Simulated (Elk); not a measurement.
MnO under changes of volume

One of the cells (11.219 Å³/atom); the others are scaled copies at fixed shape and fractional positions:

```
Mn O
1.0
     0.00000    2.23864    2.23864
     2.23864    0.00000    2.23864
     2.23864    2.23864    0.00000
Mn O
1 1
Cartesian
  0.0000 0.0000 0.0000
  2.2386 2.2386 2.2386
```

The cell is a database's computed one.

```yaml
Program: Elk 11.2.3 (patched build)
Functional: PBE
Potentials_or_basis: APW+lo converged
rgkmax: 10
k_mesh: 10 × 10 × 10
Occupations: fermi-dirac, width 0.05 eV
Spin: collinear spin, ferromagnetic start
Seed_fields_in_the_spheres: "[4.0, 0.0] a.u."
```

| volume (Å³/atom) | energy over the lowest point (meV/atom) | moment (μB per cell) |
| --- | --- | --- |
| 10.339 | ? | ? |
| 10.559 | 4.93 | 4.64 |
| 10.779 | 0.65 | 4.73 |
| 11.219 | 0.00 | 4.81 |
| 11.439 | 5.14 | 4.84 |
| 11.659 | 12.59 | 4.89 |

Problem. What does the run at 10.339 Å³/atom give?

Solution. Energy over the lowest point 11.90 meV/atom; moment 4.57 μB per cell.

Worked out: A Birch-Murnaghan fit of order 3 (a polynomial in V^(-2/3)) to the other rows has its minimum at 11.01 Å³/atom with B0 = V·E''(V) = 111 GPa (rough, since the energies scatter). It gives 11.96 meV/atom at 10.339 Å³/atom, against the run's 11.90. A parabola through the other rows of the moment, of slope 0.341 μB per Å³/atom there, extrapolates to 4.58 μB, against the run's 4.57.

Energies are extrapolated to zero smearing.

Caveats: no other magnetic states were tried; a cell with one magnetic atom can't hold antiferromagnetic order, which such compounds often take.

Run times: 6 timed runs behind this (PBE equation of state; inputs of 2 atoms) needed 80 s to 1.9 min of wall time each (median 95 s), on 4 threads of AMD EPYC 7R43 (Zen 3). Launch command: `OMP_NUM_THREADS=4 elk`. The hosts were shared, so the times are rough.
